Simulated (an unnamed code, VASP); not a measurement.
# Al35WN36 (W_Al) in two plane-wave programs, part 2 of 2

Wanted: the spread between two codes on one cell, functional and k mesh. Of the first pair: The structure shown is the start of the unnamed-code relaxation below; VASP solves that cell, so the two are compared at the walk's first step.

VASP 6.6.1 and the unnamed code.

So far: The structure; the unnamed code: relaxation, r2SCAN.

## 3. VASP: single point, r2SCAN, start cell, pair 1

Level of this step: r2SCAN, spin-polarised from a ferromagnetic start; plane waves and PAW (Al, N, W) (VASP).

The same cell, functional and mesh now go to VASP, with its own data sets.

Lines of VASP's logs that name or quote its potential files are left out.

INCAR reads:

```
SYSTEM = Al35WN36
PREC = Accurate
ENCUT = 580
EDIFF = 1E-06
NELM = 200
ISMEAR = 0
SIGMA = 0.01
LREAL = Auto
ALGO = Normal
METAGGA = R2SCAN
LASPH = .TRUE.
NBANDS = 200
ISPIN = 2
MAGMOM = 0 0 0 -0 0 0 0 0 -0 -0 0 -0 0 0 -0 0 0 -0 -0 0 0 0 0 0 0 -0 0 0 0 -0 0 0 0 0 -0 -0 -0 0 -0 0.04 0 0 0 -0 0 0 0 -0 0 0 0 -0 0.01 -0 0 0.04 0 0 0 0 -0 -0 0 -0 0 -0 0 -0 -0 0 -0 0.38
LMAXMIX = 4
LORBIT = 11
LWAVE = .FALSE.
LCHARG = .FALSE.
ISIF = 2
ISYM = 0
NUPDOWN = 1
GGA_COMPAT = .FALSE.
LMIXTAU = .TRUE.
NCORE = 2
```

POSCAR reads:

```
Al35WN36
1.0
    9.3195655359      0.0000000860      0.0000000000
   -4.6597828424      8.0709804634      0.0000000000
    0.0000000000      0.0000000000      9.9564777190
Al N W
35 36 1
Direct
    0.2266674151      0.1168792298      0.2507065320
    0.1159787760      0.2217034223      0.4981834078
    0.2283562778      0.1139358452      0.7502668324
    0.1057158678      0.2221609876      0.9996427734
    0.2273060914      0.4500510188      0.2495214744
    0.1162745761      0.5592714554      0.4970380228
    0.2218056890      0.4418924066      0.7541063428
    0.1116655682      0.5558052099      0.0046032625
    0.2204746409      0.7734536107      0.2460265637
    0.1122579752      0.8845100075      0.4979085114
    0.2181220917      0.7729390512      0.7468889310
    0.1060385005      0.8851806820      0.0022676976
    0.5520730726      0.1086641154      0.2455012776
    0.4414704088      0.2237459216      0.5029877173
    0.5534455260      0.1098289057      0.7543184660
    0.4479685910      0.2202447360      0.9974096543
    0.5536652663      0.4414072080      0.2452386345
    0.5554771934      0.4451184052      0.7545785982
    0.4449028352      0.5505145232      0.9987382366
    0.5563027476      0.7828763780      0.2519020351
    0.4386939543      0.8879283000      0.4990750886
    0.5581888188      0.7825582010      0.7527877038
    0.4478229187      0.8944708755      0.0017091668
    0.8901293885      0.1123587063      0.2544866841
    0.7753440913      0.2255834891      0.5013230724
    0.8871141401      0.1110207028      0.7448484504
    0.7745758188      0.2208077372      0.9953060992
    0.8877127910      0.4434059703      0.2446892434
    0.7774812008      0.5576888649      0.5041404342
    0.8844346446      0.4395641818      0.7520540106
    0.7797107694      0.5530806267      0.0031212123
    0.8841076507      0.7732010940      0.2471501538
    0.7773295516      0.8929157945      0.5026437201
    0.8886010243      0.7733297029      0.7466129298
    0.7799032833      0.8942053528      0.9970724869
    0.2264534379      0.1093103848      0.4405261704
    0.1133154138      0.2275838727      0.1879224815
    0.2266075710      0.1170494694      0.9409360684
    0.1171784761      0.2250475017      0.6894031397
    0.2258691444      0.4473876497      0.4364764450
    0.1133227760      0.5531156977      0.1937133848
    0.2255641340      0.4416130106      0.9407428274
    0.1122019482      0.5599832648      0.6937496567
    0.2163404280      0.7752186999      0.4388628311
    0.1141016779      0.8895989803      0.1860621851
    0.2223743092      0.7799923453      0.9357942902
    0.1053473499      0.8869455233      0.6887805300
    0.5521098225      0.1110716296      0.4442627327
    0.4471689548      0.2188523401      0.1912477538
    0.5550080005      0.1129317505      0.9357962989
    0.4403386351      0.2223337016      0.6872300821
    0.5550855410      0.4424993925      0.4356536641
    0.4435537159      0.5578392839      0.1861354037
    0.5580757578      0.4409440672      0.9393072795
    0.4493133396      0.5584859215      0.6934684328
    0.5514982514      0.7797835692      0.4400229804
    0.4455263739      0.8854601983      0.1936607558
    0.5511631592      0.7778455147      0.9432356768
    0.4472298740      0.8920514669      0.6862298287
    0.8901447442      0.1066788511      0.4417205687
    0.7785561357      0.2224300928      0.1953775276
    0.8931529330      0.1141785595      0.9439345183
    0.7832590621      0.2237799907      0.6924600441
    0.8882903570      0.4414680397      0.4360734913
    0.7727055976      0.5548976303      0.1881130107
    0.8937012500      0.4497392776      0.9420383658
    0.7748525235      0.5584094713      0.6885897999
    0.8862207212      0.7812812771      0.4402056755
    0.7826587303      0.8941694216      0.1888182802
    0.8909756897      0.7790086907      0.9356731630
    0.7814028990      0.8938029234      0.6932541000
    0.4459706284      0.5614082431      0.5005982176
```

KPOINTS reads:

```
Points of the shifted mesh
1
Reciprocal
 0.2500000000  0.2500000000  0.2500000000 1
```

Potentials, in the order of the species: Al, N and W (PBE family, release 64).

Command:

```bash
$ mpirun -np 8 vasp_std
```

Numbers of over 12 decimals in the logs are rounded to 6 here.

The log of the run:

```text
[banner, memory and clock lines left out]
running    8 mpi-ranks, on    1 nodes
[...]
|                                                                             |
|               ----> ADVICE to this user running VASP <----                  |
|                                                                             |
|     You enforced a specific xc type in the INCAR file but a different       |
|     [... a line on the potential file left out ...]
|     I HOPE YOU KNOW WHAT YOU ARE DOING!                                     |
|                                                                             |

 LDA part: xc-table for (None), standard interpolation
 POSCAR, INCAR and KPOINTS ok, starting setup
[...]
entering main loop
       N       E                     dE             d eps       ncg     rms          rms(c)
DAV:   1     0.114887793297E+04    0.11489E+04   -0.14954E+05   800   0.149E+03
DAV:   2    -0.732339940514E+03   -0.18812E+04   -0.18045E+04  1000   0.303E+02
DAV:   3    -0.881804940025E+03   -0.14946E+03   -0.14759E+03   984   0.914E+01
DAV:   4    -0.884821610889E+03   -0.30167E+01   -0.29905E+01   960   0.144E+01
[...]
DAV:  19    -0.727397510157E+03   -0.10866E-04   -0.15858E-05   888   0.127E-02    0.807E-03
DAV:  20    -0.727397513446E+03   -0.32888E-05   -0.66076E-06   784   0.543E-03    0.559E-03
DAV:  21    -0.727397514294E+03   -0.84842E-06   -0.35849E-06   608   0.355E-03
   1 F= -.72739751E+03 E0= -.72739751E+03  d E =-.119221E-41  mag=     1.0000
```

From OUTCAR (step 3):

```text
  FREE ENERGIE OF THE ION-ELECTRON SYSTEM (eV)
  ---------------------------------------------------
  free  energy   TOTEN  =      -727.3975142945 eV

  energy  without entropy=     -727.3975142945  energy(sigma->0) =     -727.39751429

 magnetization (x)
# of ion       s       p       d       tot
------------------------------------------
    1       -0.000  -0.000   0.000  -0.000
    2        0.000  -0.004   0.000  -0.004
    3       -0.000  -0.000   0.000  -0.000
    4       -0.000  -0.000   0.000  -0.000
    5        0.005   0.004   0.000   0.009
    6        0.004   0.004   0.000   0.008
    7       -0.002   0.001   0.000  -0.001
    8        0.000   0.000   0.000   0.000
    9        0.000   0.000   0.000   0.000
   10       -0.001  -0.001   0.000  -0.003
   11       -0.000   0.000   0.000  -0.000
   12       -0.001  -0.000   0.000  -0.001
   13        0.000   0.000   0.000   0.000
[...]
--------------------------------------------------
tot          0.019   0.029   1.160   1.208
```

The run ends at a pressure of 3.59 GPa, with forces up to 5.0 eV/Å.

## 4. Comparison

Known differences besides the potentials themselves: VASP starts from the moments at which the unnamed code ended; VASP keeps PBE cores, the unnamed code makes them for the functional; fixed occupations in the unnamed code, narrow Gaussian smearing in VASP; the data sets hold 299 valence electrons in the unnamed code (on its PAW soft_1 files) and 291 in VASP; the cutoff is 500 eV in the unnamed code and 580 eV in VASP (PREC = Accurate, projectors in real space). Total energies have different zeros and are not compared.

Forces on 9 of the 72 atoms, those with the largest forces and the largest differences (eV/Å; atoms numbered as in POSCAR):

```tsv
atom	unnamed code x, y, z	VASP x, y, z
Al6	-0.097, -0.574, 1.125	-1.259, -1.223, 0.663
Al15	-0.052, 0.026, -2.311	-0.066, 0.215, -2.288
Al21	-0.076, -0.049, 0.396	-0.050, 1.059, -0.007
N40	-3.106, -2.843, -1.352	-3.880, -2.689, -1.015
N43	-0.154, -1.951, -0.679	0.296, -1.743, -1.057
N52	2.769, -1.647, -0.514	2.410, -1.541, -1.020
N55	0.045, -0.162, 3.982	-0.705, -0.043, 4.097
N56	0.800, 4.357, -1.489	0.083, 4.731, -1.492
W72	-0.415, 0.120, 0.255	2.574, -0.668, 0.483
```

The forces differ by 313 meV/Å r.m.s., which is 32.5 % of the r.m.s. force of 0.965 eV/Å (both taken over all components). Moments aren't recorded for both runs of this pair, so they may hold unlike magnetic states.

## 5. The unnamed code: relaxation, r2SCAN

This run makes the geometry at which the two programs are then compared.

The structure compared here is the end of the unnamed-code relaxation.

This is the run of step 2 again, met here at its other cell.

## 6. VASP: single point, r2SCAN, relaxed atoms in a fixed cell, pair 2

The same cell, functional and mesh now go to VASP, with its own data sets.

INCAR is that of step 3.

POSCAR reads:

```
Al35WN36
1.0
    9.3195655372      0.0000000854      0.0000000000
   -4.6597828426      8.0709804647      0.0000000000
    0.0000000000      0.0000000000      9.9564777200
Al N W
35 36 1
Direct
    0.2228084911      0.1119660356      0.2499004588
    0.1064288206      0.2163973017      0.5028852061
    0.2224706183      0.1109843076      0.7508121842
    0.1111380996      0.2218523288      0.9985152344
    0.2146709536      0.4413522355      0.2457749616
    0.1079978051      0.5559907110      0.5032610717
    0.2254737649      0.4466040386      0.7485312576
    0.1110702149      0.5564146737      0.9985386796
    0.2230374874      0.7777688016      0.2498618714
    0.1120546708      0.8889601275      0.4997927006
    0.2226253607      0.7782975491      0.7505497319
    0.1115599711      0.8893164516      0.0010125035
    0.5552559284      0.1117194144      0.2503450360
    0.4454407980      0.2194058275      0.5033527195
    0.5568757297      0.1121591211      0.7512401912
    0.4446025112      0.2227162577      0.9992244103
    0.5588086951      0.4419974166      0.2502945465
    0.5548707962      0.4458985164      0.7478413116
    0.4448773888      0.5560247484      0.0024832222
    0.5593953745      0.7860660936      0.2461419326
    0.4451074930      0.8927310029      0.5032194267
    0.5542110416      0.7753529551      0.7484050995
    0.4444438366      0.8897238839      0.9985565052
    0.8894075607      0.1113005581      0.2500235667
    0.7781455382      0.2226889571      0.4994538639
    0.8887617773      0.1119798609      0.7510509253
    0.7780464916      0.2227605617      0.0010621445
    0.8890041042      0.4455350410      0.2503137898
    0.7816691837      0.5555921348      0.5033785056
    0.8886899625      0.4439622158      0.7512799245
    0.7781753446      0.5562998214      0.9992293309
    0.8889209172      0.7780918899      0.2499202216
    0.7843540987      0.8943547386      0.5029010303
    0.8899233234      0.7783751420      0.7508144123
    0.7789377366      0.8896479383      0.9985157886
    0.2231075011      0.1120984937      0.4412818832
    0.1105825088      0.2205295634      0.1882179240
    0.2221228604      0.1109395455      0.9406638926
    0.1111963468      0.2218425479      0.6922622814
    0.1970034124      0.4300639469      0.4352931554
    0.1101519186      0.5567386055      0.1883445406
    0.2235320557      0.4455273837      0.9414939152
    0.1109484807      0.5555830089      0.6924491671
    0.2234241660      0.7775329330      0.4410139573
    0.1117755355      0.8891138489      0.1917262465
    0.2221086501      0.7787560364      0.9403587591
    0.1118471318      0.8890518366      0.6901836544
    0.5555262038      0.1113436755      0.4406892101
    0.4441467663      0.2216153568      0.1892810431
    0.5564179379      0.1123554858      0.9409602981
    0.4446182146      0.2215479662      0.6926423127
    0.5665499291      0.4346531803      0.4392275491
    0.4447529016      0.5560381923      0.1995879792
    0.5550973521      0.4458057540      0.9410885623
    0.4450925892      0.5556795788      0.6866011851
    0.5709381462      0.8036988646      0.4354757649
    0.4440092076      0.8905337345      0.1883744481
    0.5553092712      0.7772983799      0.9414055460
    0.4453398256      0.8899413378      0.6924180640
    0.8893644667      0.1114929191      0.4403552208
    0.7781863286      0.2225729296      0.1916735147
    0.8886444709      0.1121717913      0.9406305907
    0.7783444689      0.2225293682      0.6902881740
    0.8895150876      0.4453422128      0.4406775406
    0.7792301094      0.5567989220      0.1892663668
    0.8884605911      0.4443935011      0.9409926996
    0.7792971763      0.5561791544      0.6926953491
    0.8889445920      0.7778764709      0.4413163691
    0.7802352761      0.8901739001      0.1882091635
    0.8899589097      0.7787526310      0.9406441777
    0.7789877806      0.8895462128      0.6922905661
    0.4397284632      0.5600923615      0.4623684354
```

KPOINTS is that of step 3.

Command:

```bash
$ mpirun -np 8 vasp_std
```

The log of the run:

```text
[banner, memory and clock lines left out]
running    8 mpi-ranks, on    1 nodes
[...]
[... a notice as in an earlier step ...]

 LDA part: xc-table for (None), standard interpolation
 POSCAR, INCAR and KPOINTS ok, starting setup
[...]
entering main loop
       N       E                     dE             d eps       ncg     rms          rms(c)
DAV:   1     0.114338835123E+04    0.11434E+04   -0.14952E+05   800   0.149E+03
DAV:   2    -0.735645036972E+03   -0.18790E+04   -0.17980E+04  1000   0.303E+02
DAV:   3    -0.884520358591E+03   -0.14888E+03   -0.14724E+03   992   0.916E+01
DAV:   4    -0.887480653418E+03   -0.29603E+01   -0.29410E+01   968   0.144E+01
[...]
DAV:  25    -0.730845204705E+03   -0.22249E-05   -0.12359E-05   680   0.467E-03    0.320E-03
DAV:  26    -0.730845205649E+03   -0.94405E-06   -0.14486E-05   776   0.421E-03    0.262E-03
DAV:  27    -0.730845205913E+03   -0.26391E-06   -0.12052E-06   512   0.195E-03
   1 F= -.73084521E+03 E0= -.73084521E+03  d E =-.183980E-17  mag=     1.0000
```

Parts of OUTCAR (step 6):

```text
  FREE ENERGIE OF THE ION-ELECTRON SYSTEM (eV)
  ---------------------------------------------------
  free  energy   TOTEN  =      -730.8452059132 eV

  energy  without entropy=     -730.8452059132  energy(sigma->0) =     -730.84520591

 magnetization (x)
# of ion       s       p       d       tot
------------------------------------------
    1        0.000   0.000   0.000   0.000
    2        0.001   0.002   0.000   0.003
    3        0.000   0.000   0.000   0.000
    4       -0.000  -0.000   0.000  -0.000
    5        0.002   0.000   0.000   0.002
    6        0.002   0.002   0.000   0.005
    7        0.001   0.001   0.000   0.002
    8        0.000   0.000   0.000   0.000
    9       -0.000  -0.000   0.000  -0.000
   10        0.000  -0.000   0.000   0.000
   11       -0.000   0.000   0.000   0.000
   12       -0.000  -0.000   0.000  -0.000
   13        0.000  -0.000   0.000  -0.000
[...]
--------------------------------------------------
tot          0.026   0.083   0.774   0.883
```

The run ends at a pressure of 1.44 GPa, with forces up to 0.11 eV/Å.

## 7. Differences

What differs besides the data sets and the points named for the pairs above, as far as they apply: the data sets hold 299 valence electrons in the unnamed code (on its PAW soft_1 files) and 291 in VASP; site moments are counted in spheres of each program's own size. Total energies have different zeros and are not compared.

The two programs side by side:

```tsv
quantity	unnamed code	VASP	difference
total moment, fixed by the input (μB)	1.00	1.00	0.00
moment on W72 (μB)	0.38	0.78	-0.40
```

The largest component of a force difference here is 93 meV/Å. The total moments and the pattern agree; the site moments differ because the programs count them in spheres of different size.

## 8. Outcome

```yaml
r_m_s_force_difference_single_point_r2scan_start_cell_pair_1: 32 % of the r.m.s. force
r_m_s_force_difference_single_point_r2scan_relaxed_atoms_in_a_fixed_cell_pair_2: 12 meV/Å
```

What this shows: The r.m.s. force difference is 32 % of the r.m.s. force (single point, r2SCAN, start cell, pair 1), beyond the 3 % picked in this series as the mark of a large difference. The data sets hold unlike numbers of valence electrons (299 in the unnamed code and 291 in VASP), so part of the differences may come from the potentials. What causes the difference of the single point, r2SCAN, start cell, pair 1 pair stays open here. What causes the difference of the single point, r2SCAN, relaxed atoms in a fixed cell, pair 2 pair stays open here. Such differences can come from data sets, numerical settings and the points named under the comparisons, not from the functional's error against experiment.

[Lines on the potential files, build, host, timing and source positions are cut from VASP's logs without a mark.]

[Logs are printed without paths, hosts, clocks, repeated set-up lines and the standing remarks that a program may print on its own settings, such as how far it seeks lower states.]

[Hosts, paths, dates, database ids (printed as entryN), source tags and the programs' standing remarks are cut or masked in the printed files.]

[VASP runs that did not converge can be left out without a line of their own.]
